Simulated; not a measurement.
Crystal: LaSe.

```
La Se
1.0
     0.00000    3.03000    3.03000
     3.03000    0.00000    3.03000
     3.03000    3.03000    0.00000
La Se
1 1
Direct
  0.00000 0.00000 0.00000
  0.50000 0.50000 0.50000
```

| Item | Value |
| --- | --- |
| Program | unnamed code |
| Task | relaxation of cell and atoms |
| Functional | rPW86-PBE |
| Dispersion | rVV10 |
| Potentials or basis | built-in PAW |
| Cutoff | 420 eV (not typed: the program's choice for these potentials) |
| k mesh | 8 × 8 × 8 |
| Occupations | fermi-dirac, width 0.05 eV |
| Spin | no spin polarisation |

At the start: volume 27.82 Å³/atom.

How do energy, volume and symmetry change on relaxing?

It ends after 4 steps and the volume is 29.12 Å³/atom (+4.7 %); space group Fm-3m (No. 225, to 0.05 Å).

The path:
```csv
step,energy change (eV),largest force (eV/Å),volume (Å³)
1,0.0000,0.0000,55.64
2,-0.0264,0.0000,58.30
3,-0.0264,0.0000,58.23
4,-0.0267,0.0000,58.23
```

Final structure:
```
CELL_PARAMETERS angstrom
0.00000 3.07641 3.07641
3.07641 0.00000 3.07641
3.07641 3.07641 0.00000
ATOMIC_POSITIONS crystal
La 0.00000 0.00000 0.00000
Se 0.50000 0.50000 0.50000
```

Caveat: the plane-wave basis is chosen anew once the cell has moved, so the energies of steps on either side of that aren't comparable; the PAW data sets come from PBE, with cores solved anew for the run's functional, which leaves a small shift of forces and pressure.

Timing: the run behind this (2 atoms in its input) took 8.2 s (wall time) on 2 threads of Arm Neoverse V1, with a peak memory of 0.42 GiB. Command: `dft run input.yaml --threads 2 --pin off --max-ram 5120MiB --backend cpu --events-out ev --progress --plain --runs-dir out`. The host was shared, so the time is rough. The program was a development build.
